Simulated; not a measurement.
The system is ZrSe3.

```
Zr Se
1.0
     5.41090    0.00000    0.00000
     0.00000    3.74880    0.00000
    -1.22942    0.00000    9.36363
Zr Se
2 6
Direct
  0.71500 0.75000 0.34400
  0.28500 0.25000 0.65600
  0.11200 0.75000 0.83100
  0.88800 0.25000 0.16900
  0.54400 0.75000 0.82600
  0.45600 0.25000 0.17400
  0.23800 0.75000 0.44600
  0.76200 0.25000 0.55400
```

- Program: an electronic-structure code
- Task: relaxation of cell and atoms
- Functional: PBEsol
- Dispersion: D3(BJ)-ATM
- Potentials or basis: built-in PAW
- Cutoff: 420 eV (not typed: the program's choice for these potentials)
- k mesh: 5 × 7 × 3
- Occupations: fermi-dirac, width 0.05 eV
- Spin: no spin polarisation

At the start: volume 23.74 Å³/atom.

How do energy, volume and symmetry change on relaxing?

It ends after 10 steps and the volume is 21.76 Å³/atom (-8.3 %); space group P2_1/m (No. 11, to 0.05 Å).

The path:
| step | energy change (eV) | largest force (eV/Å) | volume (Å³) |
| --- | --- | --- | --- |
| 1 | 0.0000 | 0.2753 | 189.94 |
| 2 | -0.0265 | 0.4386 | 166.76 |
| 3 | -0.1489 | 0.2669 | 174.16 |
| 4 | -0.1593 | 0.1931 | 173.07 |
| 5 | -0.1729 | 0.1438 | 173.96 |
| 6 | -0.1758 | 0.0311 | 174.01 |
| 7 | -0.1760 | 0.0134 | 174.12 |
| 8 | -0.1761 | 0.0118 | 174.11 |
| 9 | -0.1761 | 0.0003 | 174.12 |
| 10 | -0.1742 | 0.0004 | 174.12 |

Final structure:
```cif
data_structure
_symmetry_space_group_name_H-M 'P 1'
_symmetry_Int_Tables_number 1
_cell_length_a 5.2257
_cell_length_b 3.6778
_cell_length_c 9.1351
_cell_angle_alpha 90.000
_cell_angle_beta 97.360
_cell_angle_gamma 90.000
_cell_volume 174.12
loop_
_atom_site_label
_atom_site_type_symbol
_atom_site_fract_x
_atom_site_fract_y
_atom_site_fract_z
_atom_site_occupancy
Zr1 Zr 0.71301 0.75000 0.33550 1
Zr2 Zr 0.28699 0.25000 0.66450 1
Se1 Se 0.10822 0.75000 0.84745 1
Se2 Se 0.89178 0.25000 0.15255 1
Se3 Se 0.56404 0.75000 0.83141 1
Se4 Se 0.43596 0.25000 0.16859 1
Se5 Se 0.23644 0.75000 0.44371 1
Se6 Se 0.76356 0.25000 0.55629 1
```

Caveat: the plane-wave basis is chosen anew once the cell has moved, so the energies of steps on either side of that aren't comparable; the PAW data sets come from PBE, with cores solved anew for the run's functional, which leaves a small shift of forces and pressure.

Time and hardware: the run behind this (8 atoms in its input) needed 58 s on 4 threads of Arm Neoverse V2, with a peak memory of 0.82 GiB. Command: `dft run input.yaml --threads 4 --pin off --max-ram 11264MiB --backend cpu --events-out ev --progress --plain --runs-dir out`. The host was shared, so the time is rough. The program was a development build.
